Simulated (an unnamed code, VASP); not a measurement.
## Cross-check of Sr12Ti8O27 (V_O hop (3.9 A)) between VASP and the unnamed code

Wanted: the spread between two codes on one cell, functional and k mesh. The unnamed-code run is a path of several images between two structures; VASP solves one of them, and the two are compared there.

Calculated with the unnamed code; plane waves, with VASP 6.6.1 beside it; PBEsol.

**1. The starting structure**

The cell holds 47 atoms: 12 Sr, 8 Ti and 27 O. Its edges and angles: a = 7.772 Å, b = 7.772 Å, c = 10.473 Å, α = 100.7°, β = 100.7°, γ = 90.0°. It derives from Sr3Ti2O7 (Sr3Ti2O7 (I4/mmm)). Regions: defect, 6 atoms (5 O and 1 Ti); mover, 1 atom (1 Ti). Nearest the centre at fractional (0.750, 0.500, 0.000): O30 at 1.56 Å, Sr8 at 2.02 Å, O45 at 2.04 Å, Sr11 at 2.06 Å, O35 at 2.31 Å, Ti19 at 2.73 Å, Ti14 at 2.80 Å, Ti18 at 2.99 Å. The cell carries charge +2.0.

**2. The unnamed code: path of images, PBEsol**

The unnamed code runs on its default PAW (the set named soft_2) files.

With cell and atoms fixed, the geometry can't cause a difference; cores, projectors, grids and the points listed under the comparison can.

input.yaml

```yaml
crystal:
  lattice:
    - [0.0, -7.77153918, 0.0]
    - [7.77153918, 0.0, 0.0]
    - [-1.9428848, 1.9428848, 10.10638468]
  atoms:
    - { symbol: Sr, position: [0.14941772, 0.15899724, 0.63177543] }
    - { symbol: Sr, position: [0.24023466, 0.24669527, -0.00272238] }
    - { symbol: Sr, position: [0.33589692, 0.33924078, 0.36409603] }
    - { symbol: Ti, position: [0.05759838, 0.05729459, 0.19508629] }
    - { symbol: Ti, position: [0.43951875, 0.45342911, 0.78063569] }
    - { symbol: O, position: [0.22332755, 0.44139119, 0.82602554] }
    - { symbol: O, position: [0.39588733, 0.40681261, 0.60336878] }
    - { symbol: O, position: [0.00130874, -0.00309936, 0.00078617] }
    - { symbol: O, position: [0.03240136, 0.29193184, 0.19342261] }
    - { symbol: O, position: [0.29260907, 0.02791493, 0.19304421] }
    - { symbol: O, position: [0.47022904, 0.20862611, 0.8198101] }
    - { symbol: O, position: [0.09751184, 0.09412584, 0.38855256] }
    - { symbol: Sr, position: [0.15054824, 0.66854959, 0.62868203] }
    - { symbol: Sr, position: [0.24679177, 0.76090059, -0.0038809] }
    - { symbol: Sr, position: [0.34168529, 0.85379355, 0.37083694] }
    - { symbol: Ti, position: [0.05895142, 0.55798703, 0.19311847] }
    - { symbol: Ti, position: [0.44663357, 0.9664495, 0.80636922] }
    - { symbol: O, position: [0.20964557, 0.93761916, 0.80598919] }
    - { symbol: O, position: [0.41322717, 0.90364735, 0.61720796] }
    - { symbol: O, position: [-0.00012838, 0.4921803, -0.00031078] }
    - { symbol: O, position: [0.02615543, 0.79122675, 0.19287478] }
    - { symbol: O, position: [0.29658905, 0.53740345, 0.18177094] }
    - { symbol: O, position: [0.46771273, 0.69185342, 0.82564276] }
    - { symbol: O, position: [0.09254861, 0.58975104, 0.3827221] }
    - { symbol: Sr, position: [0.66201864, 0.15750457, 0.62856767] }
    - { symbol: Sr, position: [0.76023369, 0.24825829, 0.0024948] }
    - { symbol: Sr, position: [0.85235244, 0.34210782, 0.37104858] }
    - { symbol: Ti, position: [0.55362058, 0.06324198, 0.1927833] }
    - { symbol: Ti, position: [0.94163694, 0.46061045, 0.80758576] }
    - { symbol: O, position: [0.70319712, 0.44423334, 0.8174163] }
    - { symbol: O, position: [0.90743521, 0.39244403, 0.6173065] }
    - { symbol: O, position: [0.49977217, 0.00200421, 0.00052724] }
    - { symbol: O, position: [0.52816451, 0.29919002, 0.17825078] }
    - { symbol: O, position: [0.79066991, 0.03646314, 0.19527924] }
    - { symbol: O, position: [0.96922082, 0.19547842, 0.80858211] }
    - { symbol: O, position: [0.58750738, 0.1008449, 0.38393907] }
    - { symbol: Sr, position: [0.66189121, 0.66925861, 0.63649872] }
    - { symbol: Sr, position: [0.75422496, 0.76347456, 0.00477919] }
    - { symbol: Sr, position: [0.8486115, 0.85312597, 0.36867944] }
    - { symbol: Ti, position: [0.5611188, 0.56297373, 0.21958544] }
    - { symbol: Ti, position: [0.94291361, 0.96090651, 0.80406907] }
    - { symbol: O, position: [0.70874079, 0.9334828, 0.81064278] }
    - { symbol: O, position: [0.90218649, 0.90232786, 0.61261949] }
    - { symbol: O, position: [0.53406679, 0.78076768, 0.17700137] }
    - { symbol: O, position: [0.77697802, 0.52853428, 0.1737567] }
    - { symbol: O, position: [0.9722866, 0.69372869, 0.80530421] }
    - { symbol: O, position: [0.60472338, 0.60248292, 0.39670101] }
total_charge: 2
basis:
  ecutwfc: 420
  xc_grid: 2
hamiltonian:
  xc: pbesol
kpoints:
  mp_grid: { grid: [1, 1, 1] }
scf:
  occupations: { method: fixed }
  max_iter: 60
output:
  forces: true
neb:
  images: 5
  f_tol: 0.03
  climbing: true
  initial_path: idpp
  max_iterations: 45
  order_check: true
  final_atoms:
    - { symbol: Sr, position: [0.15969054, 0.1572791, 0.62755003] }
    - { symbol: Sr, position: [0.25794905, 0.24821212, 0.00152831] }
    - { symbol: Sr, position: [0.34992108, 0.34226537, 0.37009593] }
    - { symbol: Ti, position: [0.05143357, 0.06316304, 0.19190288] }
    - { symbol: Ti, position: [0.43920955, 0.46046303, 0.80659287] }
    - { symbol: O, position: [0.20083035, 0.44349102, 0.81672518] }
    - { symbol: O, position: [0.40477127, 0.39205491, 0.61636231] }
    - { symbol: O, position: [-0.00209886, 0.00218515, -0.00037521] }
    - { symbol: O, position: [0.02619238, 0.29928865, 0.17753829] }
    - { symbol: O, position: [0.28843015, 0.03628039, 0.19454629] }
    - { symbol: O, position: [0.46754803, 0.19535111, 0.80765782] }
    - { symbol: O, position: [0.08511114, 0.10052492, 0.38304361] }
    - { symbol: Sr, position: [0.15947389, 0.66932557, 0.6355891] }
    - { symbol: Sr, position: [0.25191388, 0.76345807, 0.00380716] }
    - { symbol: Sr, position: [0.34638152, 0.85306634, 0.3677756] }
    - { symbol: Ti, position: [0.05906348, 0.56299255, 0.21863424] }
    - { symbol: Ti, position: [0.44071166, 0.9608693, 0.80315012] }
    - { symbol: O, position: [0.20635338, 0.93400696, 0.80952978] }
    - { symbol: O, position: [0.4000923, 0.902217, 0.61169276] }
    - { symbol: O, position: [-0.50210307, 0.49214213, -0.00132924] }
    - { symbol: O, position: [0.03141533, 0.78075689, 0.17604881] }
    - { symbol: O, position: [0.27464916, 0.52900208, 0.17242079] }
    - { symbol: O, position: [0.46937929, 0.69357924, 0.80421902] }
    - { symbol: O, position: [0.1032833, 0.60260395, 0.39575088] }
    - { symbol: Sr, position: [0.64734345, 0.15891154, 0.63078754] }
    - { symbol: Sr, position: [0.73802136, 0.24671466, -0.00366964] }
    - { symbol: Sr, position: [0.83360446, 0.33933628, 0.36310745] }
    - { symbol: Ti, position: [0.55528685, 0.05730633, 0.19411635] }
    - { symbol: Ti, position: [0.93724522, 0.45335379, 0.77964032] }
    - { symbol: O, position: [0.72085941, 0.44188764, 0.82479715] }
    - { symbol: O, position: [0.89376892, 0.40720351, 0.60237645] }
    - { symbol: O, position: [0.49861942, -0.00325167, -0.00019529] }
    - { symbol: O, position: [0.52958776, 0.29186799, 0.19227741] }
    - { symbol: O, position: [0.79024148, 0.02820934, 0.19186819] }
    - { symbol: O, position: [0.96677289, 0.20833965, 0.81848493] }
    - { symbol: O, position: [0.59557019, 0.0941747, 0.38760109] }
    - { symbol: Sr, position: [0.64810228, 0.66837495, 0.62775105] }
    - { symbol: Sr, position: [0.74440383, 0.76059943, -0.00476729] }
    - { symbol: Sr, position: [0.83916663, 0.85381555, 0.36975169] }
    - { symbol: Ti, position: [0.55672587, 0.55793616, 0.19213341] }
    - { symbol: Ti, position: [0.94422854, 0.96617567, 0.80547389] }
    - { symbol: O, position: [0.70738922, 0.93706524, 0.80539129] }
    - { symbol: O, position: [0.91056123, 0.90282999, 0.61625067] }
    - { symbol: O, position: [0.52416663, 0.79124939, 0.19200545] }
    - { symbol: O, position: [0.79436015, 0.53741738, 0.18087837] }
    - { symbol: O, position: [0.96592122, 0.69167823, 0.82505821] }
    - { symbol: O, position: [0.59019054, 0.58939576, 0.38163673] }
```

Run with:

```sh
dft run input.yaml --threads 4 --pin off --max-ram 7536MiB --backend cpu --events-out ev --progress --plain --runs-dir out
```

Numbers of over 12 decimals in the logs are rounded to 6 here.

The log of the run:

```text
Warning: neb: disabling space-group detection — the band's intermediate images generally break the endpoint symmetry, so no spatial operation reduces the k-mesh or symmetrises the density, except that a semilocal band can use its path's symmetry ahead of convergence; time reversal is kept, so that k and −k are solved as one point where they differ and the mesh holds both, and exact exchange and, on two spinor compone [...]
Warning: between the path's two end points as given, atom 19 moves 3.899 Å, but a periodic copy of its final position lies 3.872 Å from its initial position (atoms with a nearer copy: 1). The path is placed between the positions as given. If the final geometry was wrapped back into the cell, it goes the long way round and its barrier is wrong: give each position of final_atoms that was wrapped, be it another atom's, in the copy that is meant, in a crystal or on a slab the one nearest to the atom's initial position, of atoms alone in their cell the one beside the others as in crystal.atoms, all in one place with crystal.atoms. [rest of the remark cut]
Engine: dft, aarch64-unknown-linux-gnu
Pseudopotentials: kind: paw
Pseudopotential: Sr, paw, valence charge 10, recommended cutoff 420 eV (normal), Sr.paw
Pseudopotential: Ti, paw, valence charge 12, recommended cutoff 420 eV (normal), Ti.paw
Pseudopotential: O, paw, valence charge 6, recommended cutoff 420 eV (normal), O.paw
Functional definition: PBEsol
  exchange = pbesol_x
  correlation = pbesol_c
parallel-image band execution: 4 concurrent image workers
NEB image 0
Crystal: 47 atoms, lattice volume = 610.394 Å³
Basis set: ecut = 420 eV, 11895 PW (Γ), exchange–correlation on 108×108×144 points (8 copies of the dense FFT grid, shifted against one another)
Bands: 235, of which v1, the nominal top of the filled ones, is band 188 counted from 1 (187 counted from 0)
Symmetry: 1 space group operations
k-points: 1
Non-local potential: Sr, projectors of the file, l = 0: 3, l = 1: 2, l = 2: 2
Non-local potential: Ti, projectors of the file, l = 0: 3, l = 1: 2, l = 2: 3, l = 3: 1
Non-local potential: O, projectors of the file, l = 0: 2, l = 1: 2, l = 2: 1
PAW form: soft (Blöchl's): semilocal exchange-correlation on the pseudo side does not see the compensation charge
PAW frozen core: Sr, regenerated for the run's functional, and the local potential with it (the file was generated under x = pbe(κ = 0.804, μ = 0.219515), c = pbe(β = 0.066725))
PAW frozen core: Ti, regenerated for the run's functional, and the local potential with it (the file was generated under x = pbe(κ = 0.804, μ = 0.219515), c = pbe(β = 0.066725))
PAW frozen core: O, regenerated for the run's functional, and the local potential with it (the file was generated under x = pbe(κ = 0.804, μ = 0.219515), c = pbe(β = 0.066725))
PAW one-centre angular grid: Sr, 110 points (default); XC on 64 Gauss nodes
PAW one-centre angular grid: Ti, 590 points (default); XC on 64 Gauss nodes
PAW one-centre angular grid: O, 110 points (default); XC on 64 Gauss nodes
Initial density: superposition of atomic densities (neutral atoms scaled as one to the charged cell's electrons: chi_scale 0, normalization atom), corrected by the library's trained network
Initial wavefunctions: pseudopotential atomic-orbital guess
Functional: x = pbesol(κ = 0.804, μ = 0.123457), c = pbesol(β = 0.046)
SCF iter   1: F=—  HF=-76942.405432 eV  |F-HF|=—  |Δ(HF+E_count)|=         —  Δρ=1.43e-2  dr2=2.50e0  ethr=1.77e-3  ⟨swp⟩=5.0  Hψ=907  notcnv=0  defer=43
preconditioner: auto → Resta (q_TF=auto, 2.517 Å⁻¹)  ε∞=5.1  [insulator: Δε(μ)=2.600 eV  Ē_g=12.601 eV  n_scr=162 (ndim 8)  ℏωp=25.5 eV  f_vac=0.015  ε∞_Penn≈5.1]
SCF iter   2: F=—  HF=-76942.118595 eV  |F-HF|=—  |Δ(HF+E_count)|=   2.87e-1  Δρ=1.01e-2  dr2=5.82e-1  ethr=6.65e-4  ⟨swp⟩=3.0  Hψ=317  notcnv=0  defer=44
SCF iter   3: F=—  HF=-76942.016187 eV  |F-HF|=—  |Δ(HF+E_count)|=   1.02e-1  Δρ=2.22e-3  dr2=9.35e-2  ethr=1.55e-4  ⟨swp⟩=3.0  Hψ=320  notcnv=0  defer=44
SCF iter   4: F=—  HF=-76942.001641 eV  |F-HF|=—  |Δ(HF+E_count)|=   1.45e-2  Δρ=1.05e-3  dr2=1.61e-2  ethr=2.49e-5  ⟨swp⟩=3.0  Hψ=313  notcnv=0  defer=45
SCF iter   5: F=—  HF=-76942.000608 eV  |F-HF|=—  |Δ(HF+E_count)|=   1.03e-3  Δρ=6.42e-4  dr2=3.35e-3  ethr=4.29e-6  ⟨swp⟩=3.0  Hψ=277  notcnv=0  defer=45
[...]
atom  20  O      0.00172919     0.01154292    -0.00166059
  atom  21  O      0.00026040    -0.00301936     0.00118035
  atom  22  O      0.00076360    -0.00176414    -0.00711309
  atom  23  O     -0.01211346     0.00292717    -0.00063573
  atom  24  O     -0.00048300    -0.00301630     0.00040104
  atom  25  Sr     0.00003005    -0.00137088     0.00415782
  atom  26  Sr     0.00417027     0.00454420    -0.00116554
  atom  27  Sr     0.00298049     0.00474767    -0.00368866
  atom  28  Ti     0.01005804     0.01506813     0.00090004
  atom  29  Ti     0.00294140     0.00363429     0.00679518
  atom  30  O     -0.00091525     0.00471286     0.00890013
  atom  31  O      0.00149953     0.00294157    -0.00521918
  atom  32  O     -0.00119389    -0.00186834    -0.01281172
  atom  33  O     -0.01100746    -0.00659333    -0.00226967
  atom  34  O      0.00113543    -0.01468083    -0.00078469
  atom  35  O      0.00102274     0.00009371    -0.00399492
  atom  36  O     -0.00063590    -0.00107749     0.00202403
  atom  37  Sr     0.00044429    -0.00644453    -0.00311796
  atom  38  Sr    -0.00419816     0.00163771     0.00059019
  atom  39  Sr    -0.00420787     0.00299059    -0.00546084
  atom  40  Ti    -0.00232139     0.01789035     0.00584511
  atom  41  Ti    -0.00374295     0.00358144     0.01037951
  atom  42  O     -0.00135602     0.00002594    -0.00339901
  atom  43  O      0.00003196    -0.00112024    -0.00582714
  atom  44  O      0.00539815    -0.00649178    -0.00187685
  atom  45  O     -0.00033931    -0.01262799     0.00565118
  atom  46  O     -0.00215507    -0.00079479    -0.00210176
  atom  47  O      0.00060394     0.00172897     0.00445572
  max |Σ_I F_I| component: 5.46e-5 eV/Å
--- Band table (eV) ---
  k-point 0: bands = [... 184 lower, 9.0163, 9.1628, 9.1795, 9.4541, 11.7962, 11.9039, 12.2190, 12.3249, ... 43 higher]
this run last wrote the band of iteration 27 to <dir>
--- NEB band (7 images, 27 band iterations, 2784 SCF iterations) ---
  forward barrier  = 2.203053 eV
  backward barrier = 2.202809 eV
  climbing image's point = of a kind that is not told: the force calls were inconclusive, a negative curvature could not be distinguished from the path's own, the only one lies far off the path, or fixed occupations may fill a level only in part (lowest curvatures found: -1.16 and 0.77 eV/Å²)
  energies are F+E_penalty+E_count in eV, relative to image 0
  image     s (Å)  Δ vs image 0  max|band force component| (eV/Å)
      0    0.0000      0.000000                                 —
      1    1.1640      0.613139                          2.462e-2
      2    2.3279      1.912623                          2.698e-2
  *   3    3.4919      2.203053                          1.867e-2
      4    4.4534      1.500756                          1.452e-2
      5    5.4149      0.388579                          1.801e-2
      6    6.3765      0.000245                                 —
  climbing-image geometry (image 3):
  cell:  # Å, volume = 610.3935 Å³
    - [0.0, -7.77153918, 0.0]
    - [7.77153918, 0.0, 0.0]
    - [-1.9428848, 1.9428848, 10.10638468]
  atoms:
    - { symbol: Sr, position: [0.166123, 0.162559, 0.637944] }
    - { symbol: Sr, position: [0.250960, 0.245108, 0.000818278] }
    - { symbol: Sr, position: [0.346384, 0.338985, 0.381778] }
    - { symbol: Ti, position: [0.055014, 0.060902, 0.194733] }
    - { symbol: Ti, position: [0.469145, 0.454776, 0.799031] }
    - { symbol: O, position: [0.269793, 0.466761, 0.868043] }
    - { symbol: O, position: [0.358467, 0.395885, 0.614091] }
    - { symbol: O, position: [0.00519014, 0.00430714, 0.00634247] }
    - { symbol: O, position: [0.036127, 0.298118, 0.188370] }
    - { symbol: O, position: [0.295167, 0.028904, 0.201540] }
    - { symbol: O, position: [0.477188, 0.193388, 0.807960] }
    - { symbol: O, position: [0.089470, 0.091103, 0.386649] }
    - { symbol: Sr, position: [0.168820, 0.656876, 0.645618] }
    - { symbol: Sr, position: [0.245935, 0.759450, 0.00318317] }
    - { symbol: Sr, position: [0.339419, 0.852071, 0.371164] }
    - { symbol: Ti, position: [0.063943, 0.560133, 0.223904] }
    - { symbol: Ti, position: [0.437691, 0.956844, 0.809038] }
    - { symbol: O, position: [0.201626, 0.946078, 0.816647] }
    - { symbol: O, position: [0.400024, 0.907658, 0.614325] }
    - { symbol: O, position: [-0.316428, 0.479634, -0.076329] }
    - { symbol: O, position: [0.030068, 0.775729, 0.178297] }
    - { symbol: O, position: [0.283552, 0.529361, 0.174053] }
    - { symbol: O, position: [0.476652, 0.706630, 0.802632] }
    - { symbol: O, position: [0.118048, 0.609407, 0.399685] }
    - { symbol: Sr, position: [0.636318, 0.126893, 0.623027] }
    - { symbol: Sr, position: [0.747828, 0.230241, 0.00652382] }
    - { symbol: Sr, position: [0.849707, 0.330836, 0.381544] }
    - { symbol: Ti, position: [0.550208, 0.061207, 0.196411] }
    - { symbol: Ti, position: [0.899163, 0.446305, 0.771054] }
    - { symbol: O, position: [0.680441, 0.424241, 0.681773] }
    - { symbol: O, position: [0.977017, 0.402873, 0.615267] }
    - { symbol: O, position: [0.493464, 0.000392285, 0.00359523] }
    - { symbol: O, position: [0.533273, 0.296657, 0.181812] }
    - { symbol: O, position: [0.791526, 0.032748, 0.199303] }
    - { symbol: O, position: [0.956984, 0.221587, 0.822914] }
    - { symbol: O, position: [0.592885, 0.096109, 0.385927] }
    - { symbol: Sr, position: [0.646156, 0.696862, 0.628921] }
    - { symbol: Sr, position: [0.748454, 0.775062, 0.00311363] }
    - { symbol: Sr, position: [0.852083, 0.855844, 0.371291] }
    - { symbol: Ti, position: [0.562314, 0.559144, 0.219039] }
    - { symbol: Ti, position: [0.942805, 0.966577, 0.804487] }
    - { symbol: O, position: [0.714586, 0.952553, 0.819775] }
    - { symbol: O, position: [0.899810, 0.910972, 0.618610] }
    - { symbol: O, position: [0.534441, 0.775873, 0.177076] }
    - { symbol: O, position: [0.798962, 0.534611, 0.210928] }
    - { symbol: O, position: [0.953027, 0.685669, 0.820267] }
    - { symbol: O, position: [0.575976, 0.602742, 0.393590] }
```

Wall time 16 min (4 threads of Arm Neoverse V2, shared host); peak memory 2.3 GiB.

The column dr2 measures how far the density is from self-consistency, as an energy; F and HF (Harris–Foulkes) agree once it is small.

[end of part 1 of 2]

[Lines on the potential files, build, host, timing and source positions are cut from VASP's logs without a mark.]

[Logs are printed without paths, hosts, clocks, repeated set-up lines and the standing remarks that a program may print on its own settings, such as how far it seeks lower states.]

[Hosts, paths, dates, database ids (printed as entryN), source tags and the programs' standing remarks are cut or masked in the printed files.]

[VASP runs that did not converge can be left out without a line of their own.]
